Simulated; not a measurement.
BW2 at several levels of theory

One geometry, relaxed with PBE, and single points on it; plane waves with PAW potentials, scalar-relativistic unless the row names spin-orbit coupling. No spin polarisation. Meshes are on the primitive cell of 6 atoms. Gaps are the least over mesh and band path; pressure is positive in compression. Smearing is Gaussian, 0.10 eV.

```cif
data_structure
_symmetry_space_group_name_H-M 'I4/mcm'
_symmetry_Int_Tables_number 140
_cell_length_a 5.5800
_cell_length_b 5.5800
_cell_length_c 4.7904
_cell_angle_alpha 90.000
_cell_angle_beta 90.000
_cell_angle_gamma 90.000
_cell_volume 149.15
loop_
_atom_site_label
_atom_site_type_symbol
_atom_site_symmetry_multiplicity
_atom_site_Wyckoff_symbol
_atom_site_fract_x
_atom_site_fract_y
_atom_site_fract_z
_atom_site_occupancy
B1 B 4 a 0.00000 0.00000 0.25000 1
W1 W 8 h 0.17013 0.67013 0.00000 1
```

```tsv
level	cutoff (eV)	k mesh	gap (eV)	pressure (GPa)	rough cost with bands (core-min)
PBE	420	10×10×10	0	0.0	1.7
r2SCAN	500	10×10×10	0	-4.6	2.7
PBE with spin-orbit coupling	420	10×10×10	0	-0.1	3
PBEsol	420	10×10×10	0	-8.0	1.7
```

Spin-orbit coupling is left out except in a row that names it, which matters for the bands of heavy elements.

Hardware used for the timed runs behind this: 2 threads of Arm Neoverse V2. The hosts were shared with other jobs. The program was a development build.
